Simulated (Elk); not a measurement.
# HfO2: band gap against volume per atom

Results calculated with Elk 11.2.3 patched, not measured. All-electron APW+lo DFT of a crystal at fixed atoms; Kohn-Sham levels at symmetry points; band -1 is the highest filled and +1 the lowest empty one at that point, spin up along a +z start moment, with the sphere and l that carry most of the state.

Cell of the first row (space group Fm-3m, No. 225):
```
CELL_PARAMETERS angstrom
0.00000 2.50530 2.50530
2.50530 0.00000 2.50530
2.50530 2.50530 0.00000
ATOMIC_POSITIONS crystal
Hf 0.00000 0.00000 0.00000
O 0.25000 0.25000 0.25000
O 0.75000 0.75000 0.75000
```

Settings of every row: method all-electron APW+lo; functional PBE; relativity scalar; k mesh 9x9x9; filling fermi-dirac; smearing width 0.0136 eV; radius times cutoff 8; density cutoff 16 1/bohr; wave l max 10; potential l max 7; inner l max 3; radial mesh scale 2; empty states per atom 8; radial step 4; loop limit 120; point nuclei yes; added local orbitals none.

Atom:
```csv
element,start moment (sign of the seed field),sphere radius (Å)
Hf,0,1.233
O,0,0.7938
O,0,0.7938
```

Limits: no spin-orbit coupling on heavy atoms; semilocal functionals tend to give too small a gap.

```csv
row,volume per atom (Å³),band gap (eV),smallest direct gap on path (eV)
1,10.483,3.882,3.882
2,10.706,3.831,3.831
3,10.929,?,?
4,11.041,3.754,3.754
5,11.152,3.729,3.729
6,11.264,3.704,3.704
7,11.375,3.679,3.679
8,11.598,3.629,3.629
9,11.821,3.579,3.579
```

Question: what band gap should row 3 give?

Worked fit of band gap. Take t = volume per atom − 11, in Å³. The shown rows have t = -0.517, -0.294, 0.041, 0.152, 0.264, 0.375, 0.598, 0.821. Least squares give band gap = 3.7637 − 0.2274 × t + 0.0032 × t² eV; a straight line predicts inner rows, each left out in turn, worse (root mean square 0.0006 against 0.00028 eV). All shown rows lie on it to the printed digit. The withheld row has t = -0.071, so the fit gives 3.7637 − 0.2274 × (-0.071) + 0.0032 × (-0.071)² = 3.780 eV.

The calculation gave 3.78 eV. The fit meets it to the printed digit.

The other values of row 3: smallest direct gap on path 3.78 eV.

Time and hardware: 9 timed runs behind this (inputs of 3 atoms) took 43 to 78 s of wall time each (median 68 s), on one thread of Arm Neoverse V1 or Intel Xeon 6975P-C (Granite Rapids). Launch command: `OMP_NUM_THREADS=1 elk`. The hosts were shared with other jobs, which can slow a run.
